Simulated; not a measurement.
## What moves the pressure of TlCl?

```yaml
crystal:
  lattice:
    - [3.83400, 0.00000, 0.00000]
    - [0.00000, 3.83400, 0.00000]
    - [0.00000, 0.00000, 3.83400]
  atoms:
    - { symbol: Tl, position: [0.00000, 0.00000, 0.00000] }
    - { symbol: Cl, position: [0.50000, 0.50000, 0.50000] }
```

Atom numbers follow the list: Tl1, Cl2.

The cell is COD entry 9008794, as deposited and not checked against the literature; nothing was relaxed. It is an old determination, and later ones may differ.

Theory: DFT, PBE, all-electron LAPW, scalar-relativistic.

Numerical set-up: a Γ-centred 8×8×8 k mesh, Fermi–Dirac smearing of 0.02 eV, basis error target 0.5 meV/atom, no spin polarisation.

Spin–orbit coupling is off unless a change turns it on.

In this reference run the pressure is 1.3 GPa (positive in compression). Each change below is made alone, on the same k mesh, with fractional coordinates held unless an atom is moved; x, y and z are the Cartesian axes.

Question: One change shifts the pressure by -4.4 GPa. Which?
A. no relativity
B. functional pbesol
C. functional lda
D. volume scaled by 1.02
E. functional r2scan
F. z strained by +3 % at fixed volume

Answer: C. The others give: functional r2scan, -1.2 GPa; no relativity, +1.3 GPa; z strained by +3 % at fixed volume, 0.0 GPa; volume scaled by 1.02, -0.5 GPa; functional pbesol, -2.6 GPa.

Time and hardware: 7 timed runs behind this (inputs of 2 atoms) took 4.9 to 22 s of wall time each (median 8 s), on one thread (processor not recorded). Launch command of the longest: `dft run input.yaml --threads 1 --pin off --max-ram 2048MiB --backend cpu --events-out ev --progress --plain --runs-dir out`. The program was a development build.
